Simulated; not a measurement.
**ZnH₂O₂: competing structures**

Method: DFT PBE, scalar-relativistic, plane waves, PAW. All cells share a 420 eV cutoff and Γ-centred k meshes spaced at most about 0.3 Å⁻¹ (about 0.25 or finer for metals, 2π included). No spin polarisation.

The zero of energy is the elements' standard structures at the same level (H₂, O₂ as molecules); no fitted shifts are applied.

Temperature and zero-point effects are left out. Only the structures computed here compete, so a lower one can exist. No dispersion correction is applied, so the spacing and binding between layers, chains or molecules are poorly described (P-3m1, Cmmm), and this can change margins and order among such cells. Kohn–Sham gaps at this level usually fall short of measured ones. With hydrogen, zero-point motion can shift formation energies by some tens of meV/atom.

Invented guesses and database cells were relaxed alike, and ends that match in structure were merged. ΔE counts from the first row. Coordination counts O atoms around H and Zn (those within 1.25 times the shortest such distance or 1.15 times the sum of covalent radii, 1.27 where that leaves under three; a plus sign parts nearer from farther groups; the shortest distance is added where it exceeds 1.18 times the sum of covalent radii). The ends were matched against large subsets of the Crystallography Open Database and the Materials Project, so a missing match doesn't prove that a structure is unreported.

| # | reached from | type and space group | atoms | Å³/atom | coordination | ΔE (meV/atom) | gap on mesh (eV) | in databases |
| --- | --- | --- | --- | --- | --- | --- | --- | --- |
| 1 | a Materials Project cell | P2_12_12_1 (No. 19) | 20 | 10.8 | Zn 4, H 1 | 0 | 3.00 | Materials Project, matches COD |
| 2 | a Materials Project cell | P-3m1 (No. 164) | 5 | 8.7 | Zn 6, H 1 | 81 | 2.34 | Materials Project |
| 3 | Gd2MgGe2 type (P4/mbm) | P4/mbm (No. 127) | 10 | 7.8 | Zn 4, H 2 | 554 | 0.29 | no match |
| 4 | SrFe2As2 type (Fmmm) | Fmmm (No. 69) | 5 | 6.3 | Zn 4+4, H 4 from 1.6 Å | 1039 | 0.44 | no match |
| 5 | LiCu2P2 type (I4/mmm) | I4/mmm (No. 139) | 5 | 6.3 | Zn 8 from 2.3 Å, H 4 from 1.6 Å | 1051 | 0.69 | no match |
| 6 | CaSi2Ni2 type (I4/mmm) | I4/mmm (No. 139) | 5 | 7.2 | Zn 8 from 2.3 Å, H 4 from 1.7 Å | 1437 | 0.00 | no match |
| 7 | CdN2Cl2 type (Cmmm) | Cmmm (No. 65) | 5 | 11.7 | Zn 2, H 4 from 1.8 Å | 1539 | 0.00 | no match |

The lowest: Space group P2_12_12_1 (No. 19), orthorhombic, a = 4.884 Å, b = 5.110 Å, c = 8.666 Å. Zn has 4 O at 1.97–2.00 Å; around H on its first site lies 1 O at 1.00 Å; H on its second site has 1 O at 1.00 Å; O on its first site has 1 H at 1.00 Å, 1 H at 1.74 Å and 2 Zn at 1.97–2.00 Å; O on its second site has 1 H at 1.00 Å, 1 H at 1.76 Å and 2 Zn at 1.99 Å. Its energy over the elements is −1.201 eV/atom. It is a structure that the Crystallography Open Database (COD) lists.

```xyz
20
Lattice="4.8844 0.0000 0.0000 0.0000 5.1095 0.0000 0.0000 0.0000 8.6655" Properties=species:S:1:pos:R:3 pbc="T T T"
Zn    0.3514    3.3038    1.0699
Zn    4.5331    0.7490    3.2629
Zn    2.7936    4.3605    7.5957
Zn    2.0908    1.8057    5.4026
H     1.2284    0.9219    1.3546
H     3.6561    3.4766    2.9782
H     3.6706    1.6329    7.3109
H     1.2138    4.1876    5.6873
H     0.1573    3.2573    7.3145
H     4.7271    0.7026    5.6838
H     2.5995    4.4069    1.3510
H     2.2849    1.8522    2.9817
O     0.8861    1.6313    1.9656
O     3.9983    4.1860    2.3671
O     3.3283    0.9235    6.6999
O     1.5561    3.4783    6.2984
O     4.3131    3.1292    7.9858
O     0.5713    0.5744    5.0124
O     1.8709    4.5351    0.6797
O     3.0136    1.9803    3.6531
```

The second: Space group P-3m1 (No. 164), trigonal, a = 3.245 Å, c = 4.763 Å. Zn is surrounded by 6 O at 2.14 Å; H has 1 O at 0.97 Å; around O lie 1 H at 0.97 Å and 3 Zn at 2.14 Å. Counting O atoms around H and Zn, the first has Zn 4, H 1 and the second has Zn 6, H 1. Cells relaxed within their symmetry can be saddle points. Some structure types and database cells were kept out of the candidates from the start, so a known form may be missing.
